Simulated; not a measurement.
**²⁵Mg NMR of the central transition in MgHOF**

Cell: a Materials Project structure (computed, not necessarily an observed phase), taken as it stands.

```cif
data_MgHOF
_symmetry_space_group_name_H-M 'Pnma'
_symmetry_Int_Tables_number 62
_cell_length_a 10.2186
_cell_length_b 3.1273
_cell_length_c 4.7257
_cell_angle_alpha 90.000
_cell_angle_beta 90.000
_cell_angle_gamma 90.000
loop_
_atom_site_label
_atom_site_type_symbol
_atom_site_symmetry_multiplicity
_atom_site_Wyckoff_symbol
_atom_site_fract_x
_atom_site_fract_y
_atom_site_fract_z
Mg Mg 4 c 0.6318 0.7500 0.9886
H H 4 c 0.4291 0.7500 0.5885
O O 4 c 0.9504 0.7500 0.7114
F F 4 c 0.7071 0.2500 0.7483
```

One atom of each set is listed.

Computed with an electronic-structure code: DFT, r2SCAN, plane waves and PAW, scalar-relativistic, 500 eV cutoff, Γ-centred 2×7×5 k-points, Fermi–Dirac smearing 0.02 eV.

²⁵Mg has I = 5/2 and Q = 199.4 mb (Pyykkö 2018); at 18.8 T its Larmor frequency is ν₀ = 49.0 MHz. Only the quadrupole interaction is simulated: positions count from each site's isotropic chemical shift, and J coupling is left out, as are shift anisotropy and dipolar coupling, which fast spinning averages.

(1) What does the ²⁵Mg spectrum (fast magic-angle spinning) show for each site?

Results:

(1) 

```
site                             first shell  C_Q (MHz)     η  P_Q (MHz)  δ_QIS (ppm)  breadth (kHz)
  Mg  3 F at 2.05–2.08 Å, 3 O at 2.06–2.08 Å      -2.81  0.67       3.01        -22.6           2.55
```

δ_QIS = −(ν_Q²/30ν₀²)[I(I+1) − 3/4](1 + η²/3) × 10⁶ ppm with ν_Q = 3|C_Q|/[2I(2I−1)]; it falls as 1/B₀² in ppm, and the breadth as 1/B₀ in kHz.

At this cell the principal stresses reach 5 GPa in size with r2SCAN, which can matter for small gradients. The largest force is 0.4 eV/Å, so the atoms aren't at the calculated equilibrium and relaxing them would move these values.

Run time: the run behind this (16 atoms in its input) took 19 s on one thread of Intel Xeon 6975P-C (Granite Rapids). The command was `dft run input.yaml --threads 1 --pin off --max-ram 2560MiB --backend cpu --events-out ev --progress --plain --runs-dir out`. The host was shared with other jobs. The program was a development build.
